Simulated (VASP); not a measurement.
The system is LaRu2.

```
La Ru
1.0
     0.00000    3.85500    3.85500
     3.85500    0.00000    3.85500
     3.85500    3.85500    0.00000
La Ru
2 4
Direct
  0.75000 0.75000 0.75000
  0.50000 0.50000 0.50000
  0.12500 0.62500 0.12500
  0.12500 0.12500 0.62500
  0.62500 0.12500 0.12500
  0.12500 0.12500 0.12500
```

| Quantity | Value |
| --- | --- |
| Program | VASP 6.6.1 |
| Task | relaxation of cell and atoms |
| Functional | AM05 |
| Potentials or basis | VASP PAW PBE potentials, release 64 (La, Ru_pv) |
| Cutoff | 600 eV |
| k mesh | 6 × 6 × 6 |
| Occupations | fermi-dirac, width 0.05 eV |
| Spin | no spin polarisation |

At the start: pressure -6.8 GPa; volume 19.10 Å³/atom.

Q: Where does the relaxation end?

A: Over 4 steps the energy falls by 19.6 meV/atom and the volume is 18.22 Å³/atom (-4.6 %); space group Fd-3m (No. 227, to 0.05 Å).

The path:
```tsv
step	energy change (eV)	largest force (eV/Å)	pressure (GPa)	volume (Å³)
1	0.0000	0.0000	-6.84	114.58
2	0.1940	0.0000	13.81	101.59
3	-0.1175	0.0000	-0.16	109.41
4	-0.1175	0.0000	-0.01	109.31
```

Final structure:
```yaml
crystal:
  lattice:
    - [0.00000, 3.79493, 3.79493]
    - [3.79493, 0.00000, 3.79493]
    - [3.79493, 3.79493, 0.00000]
  atoms:
    - { symbol: La, position: [0.75000, 0.75000, 0.75000] }
    - { symbol: La, position: [0.50000, 0.50000, 0.50000] }
    - { symbol: Ru, position: [0.12500, 0.62500, 0.12500] }
    - { symbol: Ru, position: [0.12500, 0.12500, 0.62500] }
    - { symbol: Ru, position: [0.62500, 0.12500, 0.12500] }
    - { symbol: Ru, position: [0.12500, 0.12500, 0.12500] }
```

Caveat: the PAW data sets were made with another functional, which shifts forces and pressure a little.

Time and hardware: the AM05 cell relaxation behind this (6 atoms in its input) took 7.9 min (wall time) on one MPI rank of Intel Xeon 6975P-C (Granite Rapids). Launch command: `mpirun -np 1 vasp_std > vasp.out`. The host was shared, so the time is rough.
